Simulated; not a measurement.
## Al2Cu: structures and pressure

These are results of DFT PBE, scalar-relativistic, plane waves, PAW, not measurements. All cells share a 420 eV cutoff and Γ-centred k meshes spaced at most 0.3 Å⁻¹ (0.19 for metals, 2π included).

These are static lattice energies at zero pressure. Larger cells and other orderings weren't all tried, so the list isn't exhaustive. The k mesh leaves about 4 meV/atom of noise in metals.  Against the elements the lowest lies at -0.18 eV/atom.

5 of the 6 relaxed structures, chosen for unlike contacts. Contacts of a pair count up to 1.25 times its shortest distance.

```tsv
cell	type or group	contacts	shortest Al–Cu (Å)	V (Å³/atom)	gap on mesh (eV)	ΔE (meV/atom)
A	P6_3/mmc	Al: 9 Al + 3 Cu; Cu: 6 Al + 6 Cu	2.57	14.79	0.00	82
B	fluorite	Al: 6 Al + 4 Cu; Cu: 8 Al	2.50	16.12	0.00	0
C	P6/mmm	Al: 5 Al + 6 Cu; Cu: 12 Al + 2 Cu	2.93	15.69	0.00	378
D	P4/mmm	Al: 6 Al + 4 Cu; Cu: 8 Al + 2 Cu	2.52	16.34	0.00	156
E	I4/mcm	Al: 11 Al + 4 Cu; Cu: 8 Al + 2 Cu	2.58	14.91	0.00	23
```

With H = E + PV at fixed volumes, which structure takes over first under pressure?

Enthalpies over B in meV/atom, with 1 GPa Å³ = 6.24 meV:

```tsv
P (GPa)	E	A	D	C
0	23	82	156	378
2	8	65	158	373
6	-22	32	164	362
```

E (I4/mcm) crosses zero first, at 23 / (6.24 × 1.21) = 3 GPa. This holds only while the pressure stays small beside the bulk moduli; compression, and phases that weren't computed, would shift it.

Time and hardware: 15 of the runs behind this took 1.9 s to 4.2 min of wall time each (median 45 s), on 1 to 4 threads of various AMD EPYC, Arm Neoverse and Intel Xeon processors (where recorded). Some hosts were shared, and the program was a development build.
